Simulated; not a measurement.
CdNi$_{3}$N (Pm-3m)

Computed with an electronic-structure code, DFT PBE, scalar-relativistic, plane waves, PAW.

Cutoff 420 eV; k points 10×10×10 on the computed 5-atom cell (Γ-centred); Gaussian smearing, width 0.10 eV; no spin polarisation.

The structure is relaxed at this level of theory with its symmetry kept. Whether it is the stable form of this composition wasn't checked.

```
CELL_PARAMETERS angstrom
3.85644 0.00000 0.00000
0.00000 3.85644 0.00000
0.00000 0.00000 3.85644
ATOMIC_POSITIONS crystal
Cd 0.00000 0.00000 0.00000
Ni 0.00000 0.50000 0.50000
Ni 0.50000 0.00000 0.50000
Ni 0.50000 0.50000 0.00000
N 0.50000 0.50000 0.50000
```

Problem. Formation energy from the elements' standard states (uncorrected)?

Solution. -0.057 eV/atom.

Problem. Density of states at the Fermi level?

Solution. 2.63 states/eV per cell.

Problem. Löwdin character within 0.5 eV of the Fermi level?

Solution. Ni 3d 78 %, N 2p 12 %.

Problem. Bulk modulus?

Solution. 183 GPa.

Problem. Its pressure derivative?

Solution. 4.9.

Problem. Bader charges (e)?

Solution. Cd (1 in the cell) 0.22, Ni (3 in the cell) 0.32, N (1 in the cell) -1.19.

A ferromagnetic start lost its moments in a first run, so spin was left out; other magnetic orders weren't tried.

Run times: 12 of the runs behind this needed 4 to 54 s of wall time each (median 7.2 s), on one thread (processor not recorded). Among them: PBE single point (8 runs), 6.5 to 54 s each; PBE cell relaxation, 31 s. Each time covers all that its run computed. The program was a development build.
